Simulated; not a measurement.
CaF2 (Fluorite): the effect of functional

The system is CaF2 (Fluorite).

```
CELL_PARAMETERS angstrom
0.00000 2.73100 2.73100
2.73100 0.00000 2.73100
2.73100 2.73100 0.00000
ATOMIC_POSITIONS crystal
Ca 0.00000 0.00000 0.00000
F 0.75000 0.75000 0.75000
F 0.25000 0.25000 0.25000
```

Alike in all runs:

| Item | Value |
| --- | --- |
| Program | unnamed code |
| Task | band structure |
| Potentials or basis | all-electron LAPW, scalar-relativistic |
| Basis error allowed | 0.002 eV/atom |
| k mesh | 8 × 8 × 8 |
| Occupations | fermi-dirac, width 0.05 eV |
| Spin | no spin polarisation |

```csv
functional,cutoff,gap on the mesh (eV),pressure (GPa)
LDA,239 eV (chosen from the basis error),6.91,-6.4
PBEsol,240 eV (chosen from the basis error),7.11,-1.9
r2SCAN,240 eV (chosen from the basis error),?,?
```

Problem. What does the run with functional r2SCAN give?

Solution. gap on the mesh 7.95 eV; pressure -1.1 GPa.

Runs at the PBE level aren't shown here.

Wall-clock times with 3 atoms in the input: LDA band structure, 5.9 s; PBEsol band structure, 5.9 s; r2SCAN band structure, 6.7 s. They ran on 2 threads of Arm Neoverse V2. Each time covers all that its run computed. The hosts were shared with other jobs. The program was a development build.
